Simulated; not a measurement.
## CaC$_{2}$: what symmetry allows forces and stress to be

```yaml
crystal:
  lattice:
    - [2.06723, 1.19351, 3.84779]
    - [-2.06723, 1.19351, 3.84779]
    - [0.00000, -2.38703, 3.84779]
  atoms:
    - { symbol: Ca, position: [0.00350, 0.00350, 0.00350] }
    - { symbol: C, position: [0.55051, 0.55051, 0.55051] }
    - { symbol: C, position: [0.44599, 0.44599, 0.44599] }
```

All numbers below come from DFT PBEsol, scalar-relativistic, plane waves, PAW.

Settings: cutoff 420 eV, Γ-centred mesh 9×9×9 on the computed 3-atom cell, Gaussian smearing of 0.02 eV; no spin polarisation.

This distorted cell has space group R3m, with 6 operations.

Task: Without a calculation: in which directions can each atom feel a force?

Result: A force must be left unchanged by every operation that keeps its atom in place, so it lies in the space that those operations leave fixed. Atoms that the group maps onto each other feel forces of one size.
```
atom site symmetry operations at the site equivalent to atom allowed force (Cartesian)
 Ca1             3m                       6                   1   along (0.00, 0.00, 1.00)
  C2             3m                       6                   2   along (0.00, 0.00, 1.00)
  C3             3m                       6                   3   along (0.00, 0.00, 1.00)
```

That leaves 3 independent force components of 9, tied by 1 condition that the forces sum to zero, so 2 remain. A relaxation in this cell that keeps the symmetry moves the atoms in these directions alone.

Task: And the stress tensor?

Result: It must be invariant under the point group, which leaves 2 independent components: yz, xz, xy vanish; xx = yy.

Task: Do the computed values obey this?

Result: Yes. Forces (eV/Å):
```
Ca1  0.000  0.000 -0.089
C2   0.000  0.000  4.937
C3   0.000  0.000 -4.848
```

Stress (GPa, compression positive, xx yy zz yz xz xy): -8.35 -8.35 12.94 0.00 0.00 0.00. The program imposes the same operations on density, forces and stress, so this confirms the analysis and is no independent test of the calculation.

The PBEsol single point behind this (3 atoms in its input) took 11 s on one thread (processor not recorded). Command: `dft run input.yaml --threads 1 --pin off --max-ram 1331MiB --backend cpu --events-out ev --progress --plain --runs-dir out`. The program was a development build.
